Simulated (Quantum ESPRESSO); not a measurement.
# TiAs (P6_3/mmc) in Quantum ESPRESSO: band structure with rev-vdW-DF2

Aim: the band structure of TiAs with rev-vdW-DF2.

Program: Quantum ESPRESSO 7.5. These are calculated values, not measurements. Logs are shortened: lines on timing, memory, paths and dates and some standing lists are left out, and cuts for length are marked.

### 1 The structure

It takes space group P6_3/mmc (No. 194, hexagonal). Conventional cell: a = 3.680 Å, b = 3.680 Å, c = 6.024 Å, α = 90.00°, β = 90.00°, γ = 120.00°. As (site symmetry -6m2) has 6 Ti at 2.60 Å as nearest neighbours. Around Ti (site symmetry -3m) lie 6 As at 2.60 Å.

The cell is a database's computed one.

### 2 Band structure, rev-vdW-DF2

pw.in reads:

```
&CONTROL
  calculation = 'scf'
  prefix = 'pwscf'
  outdir = './tmp'
  pseudo_dir = './pseudo'
  tprnfor = .true.
  tstress = .true.
  disk_io = 'low'
/
&SYSTEM
  ibrav = 0
  nat = 4
  ntyp = 2
  ecutwfc = 84
  nbnd = 37
  input_dft = 'vdw-df2-b86r'
  occupations = 'smearing'
  smearing = 'fd'
  degauss = 0.00367493
/
&ELECTRONS
  conv_thr = 8d-10
  electron_maxstep = 120
  mixing_beta = 0.5
/
ATOMIC_SPECIES
As    74.9216 As.upf
Ti    47.8670 Ti.upf
CELL_PARAMETERS angstrom
   3.6801875022    0.0000000000    0.0000000000
  -1.8400937511    3.1871358676    0.0000000000
   0.0000000000    0.0000000000    6.0236670400
ATOMIC_POSITIONS angstrom
As    -0.0000000002    2.1247572452    1.5059167600
As     1.8400937513    1.0623786224    4.5177502800
Ti     0.0000000000    0.0000000000    0.0000000000
Ti     0.0000000000    0.0000000000    3.0118335200
K_POINTS automatic
8 8 5 0 0 0
```

bands.in reads:

```
&CONTROL
  calculation = 'bands'
  prefix = 'pwscf'
  outdir = './tmp'
  pseudo_dir = './pseudo'
  disk_io = 'low'
  verbosity = 'high'
/
&SYSTEM
  ibrav = 0
  nat = 4
  ntyp = 2
  ecutwfc = 84
  nbnd = 37
  input_dft = 'vdw-df2-b86r'
  occupations = 'smearing'
  smearing = 'fd'
  degauss = 0.00367493
/
&ELECTRONS
  conv_thr = 1d-08
  electron_maxstep = 120
  mixing_beta = 0.5
  diago_full_acc = .true.
/
ATOMIC_SPECIES
As    74.9216 As.upf
Ti    47.8670 Ti.upf
CELL_PARAMETERS angstrom
   3.6801875022    0.0000000000    0.0000000000
  -1.8400937511    3.1871358676    0.0000000000
   0.0000000000    0.0000000000    6.0236670400
ATOMIC_POSITIONS angstrom
As    -0.0000000002    2.1247572452    1.5059167600
As     1.8400937513    1.0623786224    4.5177502800
Ti     0.0000000000    0.0000000000    0.0000000000
Ti     0.0000000000    0.0000000000    3.0118335200
K_POINTS crystal
60
 0.0000000000  0.0000000000  0.0000000000 1
 0.0625000000  0.0000000000  0.0000000000 1
 0.1250000000  0.0000000000  0.0000000000 1
 0.1875000000  0.0000000000  0.0000000000 1
 0.2500000000  0.0000000000  0.0000000000 1
 0.3125000000  0.0000000000  0.0000000000 1
 0.3750000000  0.0000000000  0.0000000000 1
 0.4375000000  0.0000000000  0.0000000000 1
 0.5000000000  0.0000000000  0.0000000000 1
 0.4583333333  0.0833333333  0.0000000000 1
 0.4166666667  0.1666666667  0.0000000000 1
 0.3750000000  0.2500000000  0.0000000000 1
 0.3333333333  0.3333333333  0.0000000000 1
 0.2962962963  0.2962962963  0.0000000000 1
 0.2592592593  0.2592592593  0.0000000000 1
 0.2222222222  0.2222222222  0.0000000000 1
 0.1851851852  0.1851851852  0.0000000000 1
 0.1481481481  0.1481481481  0.0000000000 1
 0.1111111111  0.1111111111  0.0000000000 1
 0.0740740741  0.0740740741  0.0000000000 1
 0.0370370370  0.0370370370  0.0000000000 1
 0.0000000000  0.0000000000  0.0000000000 1
 0.0000000000  0.0000000000  0.1250000000 1
 0.0000000000  0.0000000000  0.2500000000 1
 0.0000000000  0.0000000000  0.3750000000 1
 0.0000000000  0.0000000000  0.5000000000 1
 0.0625000000  0.0000000000  0.5000000000 1
 0.1250000000  0.0000000000  0.5000000000 1
 0.1875000000  0.0000000000  0.5000000000 1
 0.2500000000  0.0000000000  0.5000000000 1
 0.3125000000  0.0000000000  0.5000000000 1
 0.3750000000  0.0000000000  0.5000000000 1
 0.4375000000  0.0000000000  0.5000000000 1
 0.5000000000  0.0000000000  0.5000000000 1
 0.4666666667  0.0666666667  0.5000000000 1
 0.4333333333  0.1333333333  0.5000000000 1
 0.4000000000  0.2000000000  0.5000000000 1
 0.3666666667  0.2666666667  0.5000000000 1
 0.3333333333  0.3333333333  0.5000000000 1
 0.3000000000  0.3000000000  0.5000000000 1
 0.2666666667  0.2666666667  0.5000000000 1
 0.2333333333  0.2333333333  0.5000000000 1
 0.2000000000  0.2000000000  0.5000000000 1
 0.1666666667  0.1666666667  0.5000000000 1
 0.1333333333  0.1333333333  0.5000000000 1
 0.1000000000  0.1000000000  0.5000000000 1
 0.0666666667  0.0666666667  0.5000000000 1
 0.0333333333  0.0333333333  0.5000000000 1
 0.0000000000  0.0000000000  0.5000000000 1
 0.5000000000  0.0000000000  0.5000000000 1
 0.5000000000  0.0000000000  0.4000000000 1
 0.5000000000  0.0000000000  0.3000000000 1
 0.5000000000  0.0000000000  0.2000000000 1
 0.5000000000  0.0000000000  0.1000000000 1
 0.5000000000  0.0000000000  0.0000000000 1
 0.3333333333  0.3333333333  0.0000000000 1
 0.3333333333  0.3333333333  0.1250000000 1
 0.3333333333  0.3333333333  0.2500000000 1
 0.3333333333  0.3333333333  0.3750000000 1
 0.3333333333  0.3333333333  0.5000000000 1
```

Potentials or basis: PseudoDojo 0.4.1 SR PBE standard.

Run with:

```console
$ OMP_NUM_THREADS=1 pw.x -in pw.in > pw.out
$ OMP_NUM_THREADS=1 pw.x -in bands.in > bands.out
```

pw.out:

```text
This program is part of the open-source Quantum ESPRESSO suite
     for quantum simulation of materials; please cite
         "P. Giannozzi et al., J. Phys.:Condens. Matter 21 395502 (2009);
         "P. Giannozzi et al., J. Phys.:Condens. Matter 29 465901 (2017);
         "P. Giannozzi et al., J. Chem. Phys. 152 154105 (2020);
     in publications or presentations arising from this work. More details at

     IMPORTANT: XC functional enforced from input :
     Exchange-correlation= VDW-DF2-B86R
                           (   1   4  26   0   2   0   0)
     Any further DFT definition will be discarded
     Please, verify this is what you really want

     Message from routine setup:
     using ibrav=0 with symmetry is DISCOURAGED, use correct ibrav instead

     G-vector sticks info
     --------------------
     sticks:   dense  smooth     PW     G-vecs:    dense   smooth      PW
     Sum        1123    1123    313                49645    49645    7487

     Using Slab Decomposition

     bravais-lattice index     =            0
     lattice parameter (alat)  =       6.9545  a.u.
     unit-cell volume          =     476.7910 (a.u.)^3
     number of atoms/cell      =            4
     number of atomic types    =            2
     number of electrons       =        54.00
     number of Kohn-Sham states=           37
     kinetic-energy cutoff     =      84.0000  Ry
     charge density cutoff     =     336.0000  Ry
     scf convergence threshold =      8.0E-10
     mixing beta               =       0.5000
     number of iterations used =            8  plain     mixing
     Exchange-correlation= VDW-DF2-B86R
                           (   1   4  26   0   2   0   0)

     celldm(1)=   6.954546  celldm(2)=   0.000000  celldm(3)=   0.000000
     celldm(4)=   0.000000  celldm(5)=   0.000000  celldm(6)=   0.000000

     crystal axes: (cart. coord. in units of alat)
               a(1) = (   1.000000   0.000000   0.000000 )
               a(2) = (  -0.500000   0.866025   0.000000 )
               a(3) = (   0.000000   0.000000   1.636783 )

     reciprocal axes: (cart. coord. in units 2 pi/alat)
               b(1) = (  1.000000  0.577350 -0.000000 )
               b(2) = (  0.000000  1.154701  0.000000 )
               b(3) = (  0.000000 -0.000000  0.610955 )

     PseudoPot. # 1 for As read from file:
     As.upf
     Pseudo is Norm-conserving + core correction, Zval = 15.0
     Generated using ONCVPSP code by D. R. Hamann
     Using radial grid of 1358 points,  6 beta functions with:
                l(1) =   0
                l(2) =   0
                l(3) =   1
                l(4) =   1
                l(5) =   2
                l(6) =   2

     PseudoPot. # 2 for Ti read from file:
     Ti.upf
     Pseudo is Norm-conserving + core correction, Zval = 12.0
     Generated using ONCVPSP code by D. R. Hamann
     Using radial grid of 1586 points,  6 beta functions with:
                l(1) =   0
                l(2) =   0
                l(3) =   1
                l(4) =   1
                l(5) =   2
                l(6) =   2

     atomic species   valence    mass     pseudopotential
     As               15.00    74.92160     As( 1.00)
     Ti               12.00    47.86700     Ti( 1.00)

     24 Sym. Ops., with inversion, found (12 have fractional translation)

   Cartesian axes

     site n.     atom                  positions (alat units)
         1        As     tau(   1) = (  -0.0000000   0.5773503   0.4091957  )
         2        As     tau(   2) = (   0.5000000   0.2886751   1.2275870  )
         3        Ti     tau(   3) = (   0.0000000   0.0000000   0.0000000  )
         4        Ti     tau(   4) = (   0.0000000   0.0000000   0.8183913  )

     number of k points=    30  Fermi-Dirac smearing, width (Ry)=  0.0037
                       cart. coord. in units 2pi/alat
        k(    1) = (   0.0000000   0.0000000   0.0000000), wk =   0.0062500
        k(    2) = (   0.0000000   0.0000000   0.1221909), wk =   0.0125000
        k(    3) = (   0.0000000   0.0000000   0.2443819), wk =   0.0125000
        k(    4) = (   0.0000000   0.1443376   0.0000000), wk =   0.0375000
        k(    5) = (   0.0000000   0.1443376   0.1221909), wk =   0.0750000
        k(    6) = (   0.0000000   0.1443376   0.2443819), wk =   0.0750000
[... 22 lines left out ...]
        k(   29) = (   0.2500000   0.5773503   0.1221909), wk =   0.0750000
        k(   30) = (   0.2500000   0.5773503   0.2443819), wk =   0.0750000

     Dense  grid:    49645 G-vectors     FFT dimensions: (  45,  45,  72)

     Initial potential from superposition of free atoms

     starting charge      53.9963, renormalised to      54.0000

     %%%%%%%%%%%%%%%%%%%%%%%%%%%%%%%%%%%%%%%%%%%%%%%%%%%%%%%%%%%%%%%%%%%%%%%%
     %                                                                      %
     % You are using vdW-DF, which was implemented by the Thonhauser group. %
     % Please cite the following two papers that made this development      %
     % possible and the two reviews that describe the various versions:     %
     %                                                                      %
     %   T. Thonhauser et al., PRL 115, 136402 (2015).                      %
     %   T. Thonhauser et al., PRB 76, 125112 (2007).                       %
     %   K. Berland et al., Rep. Prog. Phys. 78, 066501 (2015).             %
     %   D.C. Langreth et al., J. Phys.: Condens. Matter 21, 084203 (2009). %
     %                                                                      %
     % If you are calculating stress with vdW-DF, please also cite:         %
     %                                                                      %
     %   R. Sabatini et al., J. Phys.: Condens. Matter 24, 424209 (2012).   %
     %                                                                      %
     %%%%%%%%%%%%%%%%%%%%%%%%%%%%%%%%%%%%%%%%%%%%%%%%%%%%%%%%%%%%%%%%%%%%%%%%

     %%%%%%%%%%%%%%%%%%%%%%%%%%%%%%%%%%%%%%%%%%%%%%%%%%%%%%%%%%%%%%%%%%%%%%%%
     %                                                                      %
     %  vdW-DF NEWS:                                                        %
     %                                                                      %
     %  * vdW-DF3 is now available. DOI: 10.1021/acs.jctc.0c00471           %
     %    use with input_dft = 'vdW-DF3-opt1' or 'vdW-DF3-opt2'             %
     %                                                                      %
     %  * Unscreened and range-separated hybrid vdW-DF-cx functionals       %
     %    DOI: 10.1063/1.4986522 and 10.1088/1361-648X/ac2ad2               %
     %    use with input_dft = 'vdW-DF-cx0'    and 'vdW-DF-ahcx'            %
     %  * Unscreened and range-separated hybrid vdW-DF2-b86r functionals    %
     %    DOI: 10.1063/1.4986522 and DOI: 10.1103/PhysRevX.12.041003        %
     %    use with input_dft = 'vdW-DF2-br0' and 'vdW-DF2-ahbr'             %
     %                                                                      %
     %%%%%%%%%%%%%%%%%%%%%%%%%%%%%%%%%%%%%%%%%%%%%%%%%%%%%%%%%%%%%%%%%%%%%%%%

     Starting wfcs are   38 randomized atomic wfcs

     Self-consistent Calculation

     iteration #  1     ecut=    84.00 Ry     beta= 0.50
     Davidson diagonalization with overlap
     ethr =  1.00E-02,  avg # of iterations =  4.1

     Threshold (ethr) on eigenvalues was too large:
     Diagonalizing with lowered threshold

     Davidson diagonalization with overlap
     ethr =  2.72E-04,  avg # of iterations =  5.2

     total energy              =    -661.48487770 Ry
     estimated scf accuracy    <       0.17050681 Ry

     iteration #  2     ecut=    84.00 Ry     beta= 0.50
     Davidson diagonalization with overlap
     ethr =  3.16E-04,  avg # of iterations =  3.3
[... 4 lines left out ...]
     iteration #  3     ecut=    84.00 Ry     beta= 0.50
     Davidson diagonalization with overlap
     ethr =  2.68E-04,  avg # of iterations =  2.0

     total energy              =    -661.53390768 Ry
     estimated scf accuracy    <       0.00716496 Ry

     iteration #  4     ecut=    84.00 Ry     beta= 0.50
     Davidson diagonalization with overlap
     c_bands:  1 eigenvalues not converged
     ethr =  1.33E-05,  avg # of iterations =  3.7

     total energy              =    -661.53478859 Ry
     estimated scf accuracy    <       0.00026799 Ry

     iteration #  5     ecut=    84.00 Ry     beta= 0.50
     Davidson diagonalization with overlap
     ethr =  4.96E-07,  avg # of iterations =  4.9

     total energy              =    -661.53484096 Ry
     estimated scf accuracy    <       0.00002889 Ry
[... 19 lines left out ...]
     total energy              =    -661.53484633 Ry
     estimated scf accuracy    <          8.3E-09 Ry

     iteration #  9     ecut=    84.00 Ry     beta= 0.50
     Davidson diagonalization with overlap
     ethr =  1.53E-11,  avg # of iterations =  2.8

     End of self-consistent calculation

          k = 0.0000 0.0000 0.0000 (  6243 PWs)   bands (ev):

   -43.9239 -43.8959 -21.7496 -21.7496 -21.7393 -21.7393 -21.7259 -21.7259
   -21.7235 -21.7218 -21.7120 -21.7120 -20.2438 -20.2438 -20.2313 -20.2137
   -20.2137 -19.9552   0.5455   2.5979   7.4511  10.4993  10.4993  12.0580
    13.2039  13.2039  13.3396  13.3396  14.1066  14.1522  14.1522  14.9055
    14.9055  16.4606  17.7564  18.6278  18.6278

          k = 0.0000 0.0000 0.1222 (  6195 PWs)   bands (ev):
[... 225 lines left out ...]
   -43.9095 -43.9010 -21.7539 -21.7521 -21.7461 -21.7444 -21.7187 -21.7185
   -21.7161 -21.7124 -21.7107 -21.7101 -20.2950 -20.2824 -20.2698 -20.2566
   -20.1095 -20.0273   2.6458   2.6496   8.5036   8.6902   9.5924  10.1238
    10.6835  10.6943  13.5435  13.6670  14.2703  14.6379  14.8077  15.0491
    15.2629  15.6778  17.7355  17.9427  19.6207

     the Fermi energy is    13.4196 ev

!    total energy              =    -661.53484633 Ry
     estimated scf accuracy    <          6.8E-10 Ry
     smearing contrib. (-TS)   =      -0.00262358 Ry
     internal energy E=F+TS    =    -661.53222275 Ry

     The total energy is F=E-TS. E is the sum of the following terms:
     one-electron contribution =    -272.28942491 Ry
     hartree contribution      =     162.15963005 Ry
     xc contribution           =    -129.65230640 Ry
     ewald contribution        =    -421.75012149 Ry

     convergence has been achieved in   9 iterations

     Forces acting on atoms (cartesian axes, Ry/au):

     atom    1 type  1   force =     0.00000000    0.00000000   -0.00000000
     atom    2 type  1   force =    -0.00000000   -0.00000000    0.00000000
     atom    3 type  2   force =     0.00000000    0.00000000    0.00000000
     atom    4 type  2   force =     0.00000000    0.00000000   -0.00000000

     Total force =     0.000000     Total SCF correction =     0.000000

     Computing stress (Cartesian axis) and pressure

          total   stress  (Ry/bohr**3)                   (kbar)     P=      -12.17
  -0.00011567   0.00000000   0.00000000          -17.02        0.00        0.00
   0.00000000  -0.00011567  -0.00000000            0.00      -17.02       -0.00
   0.00000000  -0.00000000  -0.00001690            0.00       -0.00       -2.49

=------------------------------------------------------------------------------=
   JOB DONE.
=------------------------------------------------------------------------------=
```

Run time: 5.9 min. Hardware: 1 thread of Arm Neoverse V2, shared host; peak memory 0.28 GiB.

What came out:

* Free energy: -9000.6401 eV
* Pressure: -1.2 GPa
* Band gap on the k mesh: none (metal or under the smearing width)

Levels at the corners of the path, in eV from the Fermi level:
```tsv
point	band 25	band 26	band 27	band 28	band 29	band 30
Γ	-0.22	-0.22	-0.08	-0.08	0.69	0.73
M	-2.95	-1.52	-1.47	0.56	1.00	1.04
K	-3.15	-2.32	0.25	0.85	0.85	0.99
Γ	-0.22	-0.22	-0.08	-0.08	0.69	0.73
A	-2.04	-2.04	0.38	0.38	0.38	0.38
L	-2.36	-2.36	-0.31	-0.31	1.19	1.19
H	-2.72	-2.72	0.24	0.24	0.92	0.92
A	-2.04	-2.04	0.38	0.38	0.38	0.38
L	-2.36	-2.36	-0.31	-0.31	1.19	1.19
M	-2.95	-1.52	-1.47	0.56	1.00	1.04
K	-3.15	-2.32	0.25	0.85	0.85	0.99
H	-2.72	-2.72	0.24	0.24	0.92	0.92
```

Caveat: the potentials were made for another functional, which shifts forces and pressure.
